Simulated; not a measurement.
# Te₂W: Mo on a W site

The calculation used DFT PBE+D3(BJ), scalar-relativistic, plane waves, PAW. Settings: 420 eV cutoff, 2×2×2 k-mesh, Gaussian smearing of 0.01 eV, collinear spin.

Host crystal, relaxed:

```
CELL_PARAMETERS angstrom
3.49990 0.00000 0.00000
-1.74995 3.03100 0.00000
0.00000 0.00000 13.74281
ATOMIC_POSITIONS crystal
Te 0.33333 0.66667 0.88284
Te 0.66667 0.33333 0.11716
Te 0.66667 0.33333 0.38284
Te 0.33333 0.66667 0.61716
W 0.33333 0.66667 0.25000
W 0.66667 0.33333 0.75000
```

Supercell of 42 atoms, rows in host cell vectors: -1 -3 0; -2 1 0; 0 0 -1. Atoms relax at the host's cell, keeping the symmetry that the supercell leaves at the site. The cell is small, so energies carry finite-size errors of tenths of an eV. The host's Kohn–Sham gap is 0.69 eV. Atoms are taken from and returned to the elements' standard states. Charged cells are corrected for image charges with the computed static dielectric tensor (mean 17.6) and aligned with the host's potential at far atoms (alignment terms reach 0.14 eV). No band-filling term is added, and the Fermi level counts from the host's valence band top.

Spin-orbit coupling is left out, which matters for the bands and energies of heavy elements. Starting moments were lost in some runs.

Defect: Mo on a W site set at (0.333, 0.667, 0.250) of the host cell. Before relaxation its nearest neighbours are 6 Te at 2.72 Å.

```json
{"charge": "+1", "E_f at the valence band top (eV)": "-0.47", "over the neutral state (eV)": "0.13", "moment (μB)": "0.18", "largest move (Å)": "0.01", "atoms near the site": "6 Te at 2.72 Å"}
{"charge": "0", "E_f at the valence band top (eV)": "-0.60", "over the neutral state (eV)": "0.00", "moment (μB)": "0.00", "largest move (Å)": "0.01", "atoms near the site": "6 Te at 2.72 Å"}
```

Among the charges computed the stable one is 0 at the valence band top and stays so across the gap. In charge +1 the extra carrier would gain by moving to a band edge of the host, so it isn't bound in the gap. In charge +1 the cell has partly filled bands: a level of the defect may be part filled, the carrier may sit in the host's bands, or levels may cross between the k points, so transitions that involve it are doubtful. Fractional moments come from partly filled bands of the small cell.

Cost: 3 runs of about 45 core-minutes in all, on Arm Neoverse V2 (shared hosts).